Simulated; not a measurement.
The system is SiO2.

```
Si O
1.0
     3.97557    2.29530    2.61654
    -3.97557    2.29530    2.61654
     0.00000   -4.59060    2.61654
Si O
3 6
Direct
  0.28433 0.50000 0.71567
  0.50000 0.71567 0.28433
  0.71567 0.28433 0.50000
  0.33352 0.66648 0.00000
  0.66648 0.00000 0.33352
  0.00000 0.33352 0.66648
  0.69051 0.50000 0.30949
  0.50000 0.30949 0.69051
  0.30949 0.69051 0.50000
```

The cell comes from a database or a generator and needn't be the stable form of this composition.

A run of the program on this cell left the log below. Logs are shortened: lines on timing, memory, paths and dates and some standing lists are left out, and cuts for length are marked.

```text
Warning: RAYON_NUM_THREADS=4 ignored (pool sized by the plan → 4); use --threads N
Engine: dft, aarch64-unknown-linux-gnu
Pseudopotentials: kind: paw
Pseudopotential: Si, paw, valence charge 4, recommended cutoff 420 eV (normal), Si.paw
Pseudopotential: O, paw, valence charge 6, recommended cutoff 420 eV (normal), O.paw
Functional definition: SPW92
  exchange = slater_x
  correlation = pw_c
Crystal: 9 atoms, lattice volume = 143.258 Å³
Basis set: ecut = 420 eV, 2799 PW (Γ)
Bands: 33, of which v1, the nominal top of the filled ones, is band 24 counted from 1 (23 counted from 0)
Symmetry: 6 space group operations
Space group: R32 (ITA 155), of the structure as read, at distance tolerance 5.2e-5 Å
k-points: 19 of 125 (time reversal used)
Non-local potential: Si, projectors of the file, l = 0: 2, l = 1: 2, l = 2: 2
Non-local potential: O, projectors of the file, l = 0: 2, l = 1: 2, l = 2: 1
PAW form: soft (Blöchl's): semilocal exchange-correlation on the pseudo side does not see the compensation charge
PAW frozen core: Si, regenerated for the run's functional, and the local potential with it (the file was generated under x = pbe(κ = 0.804, μ = 0.2195149727645171), c = pbe(β = 0.06672455060314922))
PAW frozen core: O, regenerated for the run's functional, and the local potential with it (the file was generated under x = pbe(κ = 0.804, μ = 0.2195149727645171), c = pbe(β = 0.06672455060314922))
PAW one-centre angular grid: Si, 110 points (default); XC on 64 Gauss nodes
PAW one-centre angular grid: O, 110 points (default); XC on 64 Gauss nodes
Initial density: superposition of atomic densities (neutral atoms: chi_scale 0, normalization atom), corrected by the library's trained network
Initial wavefunctions: pseudopotential atomic-orbital guess
[... 98 lines left out ...]
  atom   3  Si    -0.00841505     0.00000000    -0.00000000
  atom   4  O     -0.00144194    -0.00000000     0.00000000
  atom   5  O      0.00072097     0.00124875    -0.00000000
  atom   6  O      0.00072097    -0.00124875     0.00000000
  atom   7  O     -0.00189904    -0.00328924     0.00000000
  atom   8  O     -0.00189904     0.00328924     0.00000000
  atom   9  O      0.00379808    -0.00000000     0.00000000
  max |Σ_I F_I| component: 2.12e-16 eV/Å
--- Stress (GPa, compression-positive) ---
       -0.019366       0.000000      -0.000000
        0.000000      -0.019366       0.000000
       -0.000000       0.000000       0.036562
  P = ⅓ Tr σ = -0.0007 GPa (-0.007 kbar)
--- Band table (eV; the first three rows and the last of 19) ---
  k-point 0: bands = ["-19.0828", "-17.4405", "-17.4405", "-16.9938", "-16.8383", "-16.8383", "-8.2214", "-8.2214", "-5.6084", "-4.8888", "-4.8888", "-4.5003", "-3.6816", "-2.5541", "-2.5541", "-1.7602", "-1.6897", "-1.6897", "-1.6121", "-0.7721", "-0.7721", "-0.2806", "-0.2806", "0.0860", "5.6739", "9.1597", "9.3344", "9.4882", "9.4882", "10.1990", "10.1990", "11.0436", "11.0436"]
  k-point 1: bands = ["-19.0134", "-17.7397", "-17.2564", "-16.9718", "-16.8775", "-16.7959", "-8.5447", "-7.7003", "-5.5994", "-5.0061", "-4.8391", "-4.5594", "-3.6611", "-2.6063", "-2.4591", "-1.9537", "-1.6969", "-1.6751", "-1.5580", "-0.8223", "-0.7590", "-0.5255", "-0.1300", "0.0038", "6.0420", "8.8244", "9.2688", "9.6238", "9.7287", "10.1487", "10.4932", "10.9684", "11.0431"]
  k-point 2: bands = ["-18.8642", "-18.0308", "-17.1921", "-16.9186", "-16.8903", "-16.7914", "-8.6894", "-7.1517", "-5.6350", "-5.1507", "-4.8245", "-4.6716", "-3.6335", "-2.6594", "-2.3469", "-2.2329", "-1.6390", "-1.6089", "-1.5327", "-0.9513", "-0.8022", "-0.7102", "-0.1874", "0.0305", "6.9331", "8.1114", "8.9257", "9.6202", "10.2162", "10.4257", "10.9397", "11.0253", "11.1705"]
  k-point 18: bands = ["-18.4266", "-18.0645", "-17.8503", "-16.9145", "-16.8097", "-16.7911", "-7.6841", "-6.8580", "-6.2401", "-5.4171", "-4.8780", "-4.7047", "-3.6035", "-2.7779", "-2.3528", "-2.3187", "-2.0208", "-1.2789", "-1.1566", "-0.9354", "-0.9121", "-0.8295", "-0.6482", "-0.5127", "8.3410", "8.8084", "9.4603", "9.6006", "10.1329", "10.3147", "10.5805", "11.2269", "11.8798"]
--- Relaxed structure (4 steps of the walk, 4 accepted, 2 SCFs on fresh bases) ---
  F+E_penalty+E_count = -5167.77543773 eV   max|allowed force component| = 8.415e-3 eV/Å   (the final SCF, on the basis selected at the relaxed cell)
  cell:  # Å, volume = 141.7122 Å³
    - [3.961836431897422, 2.2873673304412434, 2.6062939138745]
    - [-3.961836431897422, 2.2873673304412434, 2.6062939138745]
    - [-1.1739186733127553e-18, -4.574734660882487, 2.6062939138745]
  atoms:
    - { symbol: Si, position: [0.2846212255809592, 0.49999999999999994, 0.7153787744190409] }
    - { symbol: Si, position: [0.5, 0.7153787744190407, 0.28462122558095915] }
    - { symbol: Si, position: [0.7153787744190407, 0.28462122558095926, 0.5] }
    - { symbol: O, position: [0.3334451929159933, 0.6665548070840068, 0.0] }
    - { symbol: O, position: [0.6665548070840068, 5.551115123125783e-17, 0.3334451929159932] }
    - { symbol: O, position: [0.0, 0.3334451929159932, 0.6665548070840068] }
    - { symbol: O, position: [0.6910041388666675, 0.5, 0.30899586113333244] }
    - { symbol: O, position: [0.5, 0.3089958611333325, 0.6910041388666675] }
    - { symbol: O, position: [0.3089958611333325, 0.6910041388666675, 0.5000000000000001] }
```

Task: What input gives this log?

Result: Relaxation of cell and atoms with LDA, no spin polarisation. The files as run (others can give the same):

input.yaml
```yaml
crystal:
  lattice:
    - [3.9755720963, 2.29529762, 2.6165425814]
    - [-3.9755720963, 2.29529762, 2.6165425814]
    - [0.0, -4.59059524, 2.6165425814]
  atoms:
    - { symbol: Si, position: [0.28432908, 0.5, 0.71567092] }
    - { symbol: Si, position: [0.5, 0.71567092, 0.28432908] }
    - { symbol: Si, position: [0.71567092, 0.28432908, 0.5] }
    - { symbol: O, position: [0.333518335, 0.666481665, 0.0] }
    - { symbol: O, position: [0.666481665, 0.0, 0.333518335] }
    - { symbol: O, position: [0.0, 0.333518335, 0.666481665] }
    - { symbol: O, position: [0.69051177, 0.5, 0.30948823] }
    - { symbol: O, position: [0.5, 0.30948823, 0.69051177] }
    - { symbol: O, position: [0.30948823, 0.69051177, 0.5] }
hamiltonian:
  xc: lda
  pseudopotentials: { kind: paw }
kpoints:
  mp_grid: { grid: [5, 5, 5] }
scf:
  occupations: { method: fermi_dirac, width: 0.05 }
output:
  forces: true
  stress: true
  eigenvalues: true
relax:
  f_tol: 0.01
  max_steps: 40
  cell: { stress_tol: 0.05 }
```

Potentials or basis: built-in PAW.
Run with:
```bash
$ dft run input.yaml --threads 4 --pin off --max-ram 11264MiB --backend cpu --events-out ev --progress --plain --runs-dir out
```

Caveat: odd divisions of the mesh miss points on the zone boundary, where band edges often lie, so the gap on the mesh can be too wide; the plane-wave basis is chosen anew once the cell has moved, so the energies of steps on either side of that aren't comparable; the pressure holds a Pulay correction of +0.7 GPa for the finite cutoff; the PAW data sets come from PBE, with cores solved anew for the run's functional, which leaves a small shift of forces and pressure.

Timing: the LDA cell relaxation behind this (9 atoms in its input) needed 17 s on 4 threads of Arm Neoverse V1, with a peak memory of 0.44 GiB. The host was shared with other jobs. The program was a development build.
